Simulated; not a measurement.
# GaAs (Imm2): notebook

Runs on GaAs. Level: PBE. Tasks: single point.

Everything below comes from runs of the program. Logs are shortened: lines on timing, memory, paths and dates and some standing lists are left out, and cuts for length are marked.

## 1. The structure

Symmetry: Imm2, No. 44, orthorhombic system. Conventional cell: a = 4.956 Å, b = 5.263 Å, c = 2.970 Å, α = 90.00°, β = 90.00°, γ = 90.00°. Around As (site symmetry mm2) lie 4 Ga at 2.67 to 2.69 Å and 2 As at 2.97 Å. Ga (site symmetry mm2) is surrounded by 4 As at 2.67 to 2.69 Å and 2 Ga at 2.97 Å.

Measurements of this composition are mostly on another form, of space group No. 216.

## 2. Single point, PBE

input.yaml reads:

```yaml
crystal:
  lattice:
    - [-2.47805, 2.631704, 1.484833]
    - [2.47805, -2.631704, 1.484833]
    - [2.47805, 2.631704, -1.484833]
  atoms:
    - { symbol: As, position: [0.952416, 0.952416, 0.0] }
    - { symbol: Ga, position: [0.602063, 0.102063, 0.5] }
hamiltonian:
  xc: pbe
  pseudopotentials: { kind: paw }
kpoints:
  mp_grid: { grid: [10, 10, 10] }
scf:
  occupations: { method: gaussian, width: 0.015 }
output:
  forces: true
  stress: true
  eigenvalues: true
```

Potentials or basis: built-in PAW.

On the command line:

```
$ dft run input.yaml --threads 2 --pin off --max-ram 5632MiB --backend cpu --events-out ev --progress --plain --runs-dir out
```

Standard output:

```text
Warning: RAYON_NUM_THREADS=2 ignored (pool sized by the plan → 2); use --threads N
Engine: dft, x86_64-unknown-linux-gnu
Pseudopotentials: kind: paw
Pseudopotential: As, paw, valence charge 15, recommended cutoff 420 eV (normal), As.paw
Pseudopotential: Ga, paw, valence charge 13, recommended cutoff 420 eV (normal), Ga.paw
Functional definition: PBE
  parameter kappa = 0.804
  parameter beta = 0.06672455060314922
  exchange = pbe_x(kappa = kappa, mu = beta*pi^2/3)
  correlation = pbe_c(beta = beta)
Crystal: 2 atoms, lattice volume = 38.733 Å³
Basis set: ecut = 420 eV, 777 PW (Γ), exchange–correlation on 54×54×54 points (8 copies of the dense FFT grid, shifted against one another)
Bands: 18, of which v1, the nominal top of the filled ones, is band 14 counted from 1 (13 counted from 0)
Symmetry: 4 space group operations
Space group: Imm2 (ITA 44), of the structure as read, at distance tolerance 3.4e-5 Å
k-points: 171 of 1000 (time reversal used)
Non-local potential: As, projectors of the file, l = 0: 2, l = 1: 2, l = 2: 3, l = 3: 1
Non-local potential: Ga, projectors of the file, l = 0: 2, l = 1: 2, l = 2: 3, l = 3: 1
PAW form: soft (Blöchl's): semilocal exchange-correlation on the pseudo side does not see the compensation charge
PAW one-centre angular grid: As, 590 points (default); XC on 64 Gauss nodes
PAW one-centre angular grid: Ga, 590 points (default); XC on 64 Gauss nodes
Initial density: superposition of atomic densities (neutral atoms: chi_scale 0, normalization atom), corrected by the library's trained network
Initial wavefunctions: pseudopotential atomic-orbital guess
Functional: x = pbe(κ = 0.804, μ = 0.2195149727645171), c = pbe(β = 0.06672455060314922)
SCF iter   1: F=—  HF=-8639.132136 eV  |F-HF|=—  |Δ(HF+E_count)|=         —  Δρ=2.02e-3  dr2=1.94e-3  ethr=1.77e-3  ⟨swp⟩=6.0  Hψ=14199  notcnv=0
preconditioner: auto → Kerker (q_TF=auto, 2.585 Å⁻¹)  [metal: Δε(μ)=0.002 eV  Ē_g=15.128 eV  σ=0.015 eV  W_gap=0.08  n_scr=16 (ndim 8)  ℏωp=25.3 eV  f_vac=0.000  D(μ)=1.77/eV (n_scr^D=16)]
SCF iter   2: F=—  HF=-8639.131444 eV  |F-HF|=—  |Δ(HF+E_count)|=   6.92e-4  Δρ=1.22e-3  dr2=6.62e-4  ethr=6.92e-6  ⟨swp⟩=2.1  Hψ=5318  notcnv=0  defer=3
SCF iter   3: F=—  HF=-8639.131345 eV  |F-HF|=—  |Δ(HF+E_count)|=   9.92e-5  Δρ=2.21e-4  dr2=1.90e-5  ethr=2.36e-6  ⟨swp⟩=2.0  Hψ=4209  notcnv=0  defer=3
SCF iter   4: F=—  HF=-8639.131329 eV  |F-HF|=—  |Δ(HF+E_count)|=   1.59e-5  Δρ=1.22e-4  dr2=5.63e-6  ethr=6.77e-8  ⟨swp⟩=2.0  Hψ=5380  notcnv=0  defer=3
SCF iter   5: F=—  HF=-8639.131330 eV  |F-HF|=—  |Δ(HF+E_count)|=   5.13e-7  Δρ=5.36e-5  dr2=8.66e-7  ethr=2.01e-8  ⟨swp⟩=2.5  Hψ=5442  notcnv=0  defer=3
SCF iter   6: F=—  HF=-8639.131330 eV  |F-HF|=—  |Δ(HF+E_count)|=   1.98e-7  Δρ=1.44e-5  dr2=5.63e-8  ethr=3.57e-10  ⟨swp⟩=3.6  Hψ=13473  notcnv=0
SCF iter   7: F=-8639.131330 eV  HF=-8639.131330 eV  |F-HF|=2.46e-9  |Δ(HF+E_count)|=   3.00e-8  Δρ=5.93e-6  dr2=9.28e-9  ethr=2.01e-10  ⟨swp⟩=4.3  Hψ=11046  notcnv=0
SCF 1 converged in 7 iterations: F = -8639.131330 eV  dr2 = 9.28e-9
SCF converged after 7 iterations
Free energy (F): -8639.131330 eV
Harris-Foulkes:  -8639.131330 eV  (|F-HF|=2.46e-9)
Internal energy: -8639.131066 eV  (E = F + TS)
E sigma→0 (E₀):  -8639.131198 eV
Entropy (-TS):   -0.000264 eV (-0.132 meV/atom)
Fermi energy:    10.594299 eV
--- Per-component energies (eV) ---
  E_band       = -252.974137
  E_kinetic    = 217.255658
  E_local      = -3344.682344  (includes V_loc(G=0)·N_el)
  E_nonlocal   = -247.281533
  E_hartree    = 1717.310880
  E_xc         = -148.301931
  E_vxc        = -137.092474  (∫ρ·V_xc dr)
  E_paw        = -3821.948154  (= ΣΔE_a)
  E_vpaw       = -175.795159  (= ΣTr[D̂ρ^β])
  E_aug_tail   = -0.000102  (compensation charges beyond the density's cutoff)
  E_ewald      = -3011.483541
  E_smearing   = -0.000264  (= −TS)
  E_closure    = -0.000000  (closes the sum)
  Σ components = -8639.131330   (vs F -8639.131330, Δ=0.00e0)
--- Forces (eV/Å), atoms counted from 1 ---
  atom   1  As     0.00000000    -0.00000000    -0.00637595
  atom   2  Ga     0.00000000     0.00000000     0.00637600
  max |Σ_I F_I| component: 4.79e-8 eV/Å
--- Stress (GPa, compression-positive) ---
        0.452540       0.000000      -0.000000
        0.000000      -0.808539      -0.000000
       -0.000000      -0.000000       0.120357
  P = ⅓ Tr σ = -0.0785 GPa (-0.785 kbar)
--- Band table (eV; the first three rows and the last of 171) ---
  k-point 0: bands = ["-25.1712", "-25.1405", "-25.1271", "-25.1018", "-25.0993", "-4.4543", "-4.3060", "-4.2965", "-4.2676", "-4.2499", "-2.8138", "7.5697", "8.3109", "8.6668", "14.5889", "14.8874", "18.2270", "19.2014"]
  k-point 1: bands = ["-25.1712", "-25.1405", "-25.1271", "-25.1018", "-25.0991", "-4.4519", "-4.3038", "-4.2997", "-4.2675", "-4.2493", "-2.7217", "6.3827", "8.6063", "9.4687", "14.8027", "15.0661", "17.4738", "18.6294"]
  k-point 2: bands = ["-25.1711", "-25.1404", "-25.1270", "-25.1020", "-25.0986", "-4.4466", "-4.3081", "-4.2978", "-4.2677", "-4.2474", "-2.4521", "4.8582", "8.9224", "10.4994", "14.5580", "15.8268", "16.5823", "17.7835"]
  k-point 170: bands = ["-25.1711", "-25.1397", "-25.1262", "-25.1034", "-25.0956", "-4.4830", "-4.4373", "-4.2568", "-4.2455", "-4.2374", "-0.0885", "4.7077", "4.9492", "5.2168", "13.4357", "16.8167", "21.3228", "21.7089"]
```

Wall time 3 s (2 threads of Intel Xeon 6975P-C (Granite Rapids), shared host); peak memory 0.48 GiB.

Results:

| Quantity | Value |
| --- | --- |
| Free energy | -8639.1313 eV |
| Pressure | -0.1 GPa |
| Largest force | 0.006 eV/Å |
| Band gap on the k mesh | none (metal or under the smearing width) |

Forces on the atoms (eV/Å):
```
As   0.000  0.000 -0.006
Ga   0.000  0.000  0.006
```

## 3. Single point, PBE

input.yaml, as its differences from that of step 2:

```diff
@@ -14,3 +14,3 @@
 scf:
-  occupations: { method: gaussian, width: 0.015 }
+  occupations: { method: gaussian, width: 0.016 }
 output:
```

Potentials or basis: built-in PAW.

On the command line:

```
$ dft run input.yaml --threads 2 --pin off --max-ram 5632MiB --backend cpu --events-out ev --progress --plain --runs-dir out
```

It took 3 s on 2 threads of Intel Xeon 6975P-C (Granite Rapids), shared host; peak memory 0.47 GiB.

The run converged. Its results:

```yaml
Free_energy: -8639.1313 eV
Pressure: -0.1 GPa
Largest_force: 0.007 eV/Å
Band_gap_on_the_k_mesh: none (metal or under the smearing width)
```

Forces in eV/Å, atoms in the order of the input:
```
As   0.000  0.000 -0.007
Ga   0.000  0.000  0.007
```

Stress tensor (GPa, compression positive):
```
 0.46  0.00  0.00
 0.00 -0.81  0.00
 0.00  0.00  0.12
```

Levels at points of the mesh, in eV from the Fermi level:
```csv
k point,band 11,band 12,band 13,band 14,band 15,band 16,band 17,band 18
"(0.00, 0.00, 0.00)",-13.41,-3.02,-2.28,-1.93,3.99,4.29,7.63,8.61
"(0.00, 0.00, -0.50)",-11.94,-8.61,-0.36,2.01,2.78,2.97,4.10,8.16
"(0.00, -0.50, 0.00)",-9.70,-5.73,-2.69,-2.05,-1.89,3.33,4.29,7.00
"(0.00, -0.50, -0.50)",-9.84,-6.20,-1.95,-1.33,-0.83,2.15,3.43,4.92
"(-0.50, -0.50, -0.50)",-10.68,-5.89,-5.64,-5.38,2.84,6.22,10.73,11.11
```
